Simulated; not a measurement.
This input for EuZn2Sb2 was spoiled on purpose:

```yaml
crystal:
  lattice:
    - [4.560188593597, 0.0, 0.0]
    - [-2.280094296798, 3.949239168103, 0.0]
    - [0.0, 0.0, 7.4216991401]
  atoms:
    - { symbol: Eu, position: [0.0, 0.0, 0.0], spin: 7.0, spin_axis: [0.0, 0.0, 1.0] }
    - { symbol: Sb, position: [0.6666666666667, 0.3333333333333, 0.7367155655] }
    - { symbol: Sb, position: [0.3333333333333, 0.6666666666667, 0.2632844345] }
    - { symbol: Zn, position: [0.6666666666667, 0.3333333333333, 0.3589470415] }
    - { symbol: Zn, position: [0.3333333333333, 0.6666666666667, 0.6410529585] }
basis:
  ecutwfc: 420
  ecutrho_ratio: 4
kpoints:
  mp_grid: { grid: [8, 8, 4] }
hamiltonian:
  xc: pbe
scf:
  occupations: { method: gaussian, width: 0.05 }
  mixing: { algorithm: anderson, beta: 0.001, ndim: 1 }
  max_iter: 60
output:
  forces: true
  stress: true
magnetization:
  noncollinear: true
  spin_orbit: true
```

Launched as:
```sh
dft run input.yaml --threads 4 --pin off --max-ram 7168MiB --backend cpu --events-out ev --progress --plain --runs-dir out
```

Question: What is wrong with it?

Answer: Mixing far too weak. Against the sound input: scf.mixing: {"algorithm": "anderson", "beta": 0.001, "ndim": 1} (the cap on iterations is only a precaution).

What the program printed:

```
Warning: output.stress: scf.convergence.dr2_threshold = 1e-7 eV (the SCF's general default) is looser than the 5e-10 eV advised for a printed stress (1e-10 eV for each atom of the cell: 5). What an SCF threshold leaves in a stress goes as its square root, and in the free energy as the threshold itself, and one threshold admits the most on a small cell: of the crystals measured, under no hybrid fun
```

SCF trace (energy estimate counted from the last row):
```tsv
iteration	ΔE (eV)	density residual (eV)	M (μB)
1	-14.471	8.47e0	6.91e0
2	-3.382	7.50e0	6.87e0
3	0.855	7.11e0	6.86e0
4	2.022	6.97e0	6.86e0
5	2.070	6.95e0	6.86e0
6	2.073	6.92e0	6.86e0
7	2.075	6.88e0	6.86e0
8	2.076	6.84e0	6.86e0
9	2.077	6.80e0	6.86e0
10	2.078	6.77e0	6.87e0
11	2.078	6.74e0	6.87e0
…	…	…	…
57	1.064	5.77e0	6.88e0
58	1.055	5.75e0	6.88e0
59	1.046	5.73e0	6.88e0
60	0.000	5.84e0	6.88e0
```

```
Error: did not converge after 60 iterations: onsite_residual = 3.54e1 (threshold 1.00e-7), under the density mixer `anderson`; raise `scf.max_iter`, which need not help a stalled SCF, or adjust the mixing (`scf.mixing`) or, under a smearing, its width (`scf.occupations.width`, in either direction: another width is another result); this SCF holds its density and magnetisation to the symmetry operations that it keeps, and cannot end on a state that breaks one of them: if the state sought breaks one, re-run with `crystal.symmetry.detect: false`, without `crystal.symmetry.time_reversal: true`, on a non-collinear deck whose state breaks time reversal, with `crystal.symmetry.time_reversal: false` beside it (there exact exchange or a DFT+U term alone can polarise the run; a magnetic state wants starting moments), where the deck allows it (that run may end on another state, and need not converge …
```

The run ended without convergence. Cost: 2.3 min on 4 threads of Arm Neoverse V1 (shared host), peak memory 1.6 GiB. The run before the change (PBE with spin–orbit coupling, 420 eV, 8×8×4 mesh) gave:

| run | P (GPa) | gap on the mesh (eV) | cell moment (μB) | largest force component (eV/Å) |
| --- | --- | --- | --- | --- |
| sound | 0.0 | metal | 6.91 | 0.005 |

The two runs also differ in their start: the sound one had the moments 7.02, 0.00, 0.00, 0.00, 0.00 μB typed, and went on from the state of an earlier run.

The chain of runs began from a structure of the Materials Project database, expanded in volume; all values here are this work's own. Such entries can be computed or ordered models and not known phases.

Of that run: Without a U the 4f levels of Eu lie too near the Fermi level, so their share of the states there, and what hangs on it, is overstated. Only parallel moments were tried, so the real magnetic order may be another.

On the Eu 4f shell the spin moment is 6.78 μB and the orbital moment 0.19 μB, opposed to it, 6.59 μB net (projected on atomic orbitals, along the moments' axis).
